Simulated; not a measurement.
## Mg2Ge: the effect of functional

Crystal: Mg2Ge.

```
Ge Mg
1.0
     0.00000    3.16760    3.16760
     3.16760    0.00000    3.16760
     3.16760    3.16760    0.00000
Ge Mg
1 2
Direct
  0.00000 0.00000 0.00000
  0.75000 0.75000 0.75000
  0.25000 0.25000 0.25000
```

The cell isn't the ideal one: volume scaled by 0.98.

Alike in all runs:

- Program: an electronic-structure code
- Task: single point
- Potentials or basis: all-electron LAPW, scalar-relativistic
- Cutoff: 181 eV (chosen from the basis error)
- Basis error allowed: 0.002 eV/atom
- k mesh: 7 × 7 × 7
- Occupations: fermi-dirac, width 0.05 eV
- Spin: no spin polarisation

```csv
functional,gap on the mesh (eV),pressure (GPa)
LDA,0.26,-1.3
PBEsol,?,?
r2SCAN,0.57,0.8
```

Question: What does the run with functional PBEsol give?

Answer: gap on the mesh 0.21 eV; pressure 0.7 GPa.

Caveats: an odd mesh through Γ misses points on the zone boundary, where band edges often lie.

Wall times with 3 atoms in the input: LDA single point, 1.9 s; PBEsol single point, 1.9 s; r2SCAN single point, 2.1 s. They ran on 2 threads of Intel Xeon 6975P-C (Granite Rapids). This isn't a like-for-like benchmark. The hosts were shared with other jobs. The program was a development build.
